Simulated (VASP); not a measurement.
The system is GdSi2.

```
CELL_PARAMETERS angstrom
4.05931 0.00000 0.00000
-2.02965 3.51546 0.00000
0.00000 0.00000 4.07150
ATOMIC_POSITIONS crystal
Gd 0.00000 0.00000 0.00000
Si 0.33333 0.66667 0.50000
Si 0.66667 0.33333 0.50000
```

The cell comes from a database or a generator and needn't be the stable form of this composition.

- Program: VASP 6.6.1
- Task: single point
- Functional: PBE
- Potentials or basis: VASP PAW PBE potentials, release 64 (Gd, Si)
- Cutoff: 520 eV
- k mesh: 8 × 8 × 7
- Occupations: fermi-dirac, width 0.05 eV
- Spin: collinear spin, ferromagnetic start
- Starting moments: [7.0, 0.0, 0.0] μB

On this cell: pressure 0.5 GPa; largest force under 0.003 eV/Å; net moment 6.67 μB per cell; site moments Gd +6.68; Si -0.05 μB; band gap on the k mesh none (metal or under the smearing width).

The same run follows on a disturbed copy (atoms moved at random, drawn with an rms of 0.05 Å):

```xyz
3
Lattice="4.0593 0.0000 0.0000 -2.0297 3.5155 0.0000 0.0000 0.0000 4.0715" Properties=species:S:1:pos:R:3 pbc="T T T"
Gd   -0.0203   -0.0416   -0.0018
Si    0.0275    2.3551    2.0190
Si    2.0383    1.1331    2.0308
```

Question: What does the disturbed cell give?

Answer: The energy (extrapolated to zero smearing) moves by +5.7 meV/atom; pressure 0.7 GPa; largest force 0.568 eV/Å; net moment 6.66 μB per cell; site moments Gd +6.68; Si -0.05 μB; band gap on the k mesh none (metal or under the smearing width).

Forces on the atoms (eV/Å):
```
Gd   0.164  0.108 -0.078
Si  -0.225 -0.520  0.041
Si   0.062  0.411  0.036
```

Stress tensor (GPa, compression positive):
```
 0.33 -0.36 -0.02
-0.36  2.39 -0.02
-0.02 -0.02 -0.57
```

Caveats: spin-orbit coupling is left out, which moves the levels of the heavy elements; without U or exact exchange the f levels are misplaced, which can shift volumes.

Of two timed runs behind this (PBE single point; inputs of 3 atoms), the shorter needed 2.4 min of wall time and the longer 14 min, on one MPI rank of AMD EPYC 9R45 (Zen 5). Launch command: `mpirun -np 1 vasp_std > vasp.out`. The hosts were shared with other jobs, which can slow a run.
